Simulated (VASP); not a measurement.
A run of VASP 6.6.1 is set up as follows.

INCAR

```
SYSTEM = RbCl
PREC     = Accurate       ! precision mode
ENCUT    = 600            ! plane-wave cutoff, eV
EDIFF    = 1E-7           ! SCF threshold, eV
ISMEAR   = 0              ! smearing method
SIGMA    = 0.02           ! smearing width, eV
LREAL    = .False.        ! projectors in reciprocal space
LASPH    = .True.         ! aspherical terms in the spheres
NELM     = 100            ! most SCF steps
ALGO     = Normal         ! electronic algorithm
ISIF     = 3              ! what is computed and relaxed
LWAVE    = .False.        ! write WAVECAR
LCHARG   = .False.        ! write CHGCAR
GGA      = PS             ! functional
IBRION   = 2              ! ionic algorithm
NSW      = 100            ! ionic steps
EDIFFG   = -0.005         ! ionic threshold
```

Contents of KPOINTS:

```
regular mesh
0
Gamma
  6 6 6
  0 0 0
```

Contents of POSCAR:

```
RbCl
1.0
    3.9359705100      0.0000000000      0.0000000000
    0.0000000000      3.9359705100      0.0000000000
    0.0000000000      0.0000000000      3.9359705100
Rb Cl
1 1
Direct
    0.0000000000      0.0000000000      0.0000000000
    0.5000000000      0.5000000000      0.5000000000
```

Potentials or basis: VASP PAW PBE potentials, release 64 (Rb_sv, Cl).

Run with:

```sh
$ cat potpaw_PBE.64/Rb_sv/POTCAR potpaw_PBE.64/Cl/POTCAR > POTCAR
$ mpirun -np 1 vasp_std > vasp.out
```

Predict the relaxed volume.

29.50 Å³/atom.

Predict the space group after relaxing (to 0.05 Å).

Pm-3m (No. 221).

What does it give for the band gap on the k mesh?

4.92 eV, indirect (least direct gap 5.01 eV).

Predict the relaxed cell.

a = 3.893 Å, b = 3.893 Å, c = 3.893 Å, α = 90.00°, β = 90.00°, γ = 90.00°.

Final structure:
```
CELL_PARAMETERS angstrom
3.89294 0.00000 0.00000
0.00000 3.89294 0.00000
0.00000 0.00000 3.89294
ATOMIC_POSITIONS crystal
Rb 0.00000 0.00000 0.00000
Cl 0.50000 0.50000 0.50000
```

Caveat: the PAW data sets were made with another functional, which shifts forces and pressure a little. A k mesh can miss the band edges.

Time and hardware: the PBEsol cell relaxation behind this (2 atoms in its input) took 17 s of wall time on one MPI rank of Intel Xeon Platinum 8488C (Sapphire Rapids). The host was shared with other jobs.
